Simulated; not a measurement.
## SO₂: O-17 NMR of the central transition

Cell: a Materials Project structure (computed, not necessarily an observed phase), its atoms then relaxed with PBE in this cell.

Space group Aea2 (No. 41); a = 5.9035, b = 5.7980, c = 6.1014 Å.

```
site  Wyckoff  site symmetry       x       y       z
   S       4a            ..2  0.5000  0.0000  0.4948
   O       8b              1  0.3582  0.1573  0.6206
```

One atom of each set is listed; the run and its k-mesh use a cell of 6 atoms with edges of 5.90, 4.21, 4.21 Å.

Method: Kohn–Sham DFT, PBE, plane waves and PAW, scalar-relativistic, 420 eV cutoff, Γ-centred 6×8×8 k-points, Fermi–Dirac smearing 0.01 eV.

O-17 has I = 5/2 and Q = -25.58 mb (Pyykkö 2018); at 14.1 T its Larmor frequency is ν₀ = 81.4 MHz. Only the quadrupole interaction is simulated: positions count from each site's isotropic chemical shift, and J coupling is left out, as are shift anisotropy and dipolar coupling, which fast spinning averages.

Simulated pattern of one O site (fast magic-angle spinning, Gaussian broadening 0.2 kHz):

(offset (kHz), height): (-8.457, 0), (-8.119, 3), (-7.782, 5), (-7.445, 5), (-7.107, 5), (-6.770, 6), (-6.432, 6), (-6.095, 6), (-5.758, 6), (-5.420, 9), (-5.083, 74), (-4.745, 59), (-4.408, 44), (-4.071, 39), (-3.733, 37), (-3.396, 37), (-3.058, 37), (-2.721, 38), (-2.384, 41), (-2.046, 47), (-1.709, 58), (-1.371, 100), (-1.034, 43), (-0.696, 0)

Task: Which |C_Q| and η does the pattern imply?

Result: The pattern spans 7.08 kHz before broadening and its centre of gravity is at -3.27 kHz, which fixes P_Q; the places of the horns and steps fix η. That gives P_Q = 6.66 MHz, |C_Q| = 6.66 MHz and η = 0.04. The sign of C_Q can't be read from the pattern.

The relaxation (4 steps) took 70 s of wall time (70 s of CPU time) and 0.47 GiB at its peak, on 1 thread of Arm Neoverse V1 (aarch64; 28 cores open to the job, memory cap 3.0 GiB, no GPU), a shared host with a load of 0.8 a core.
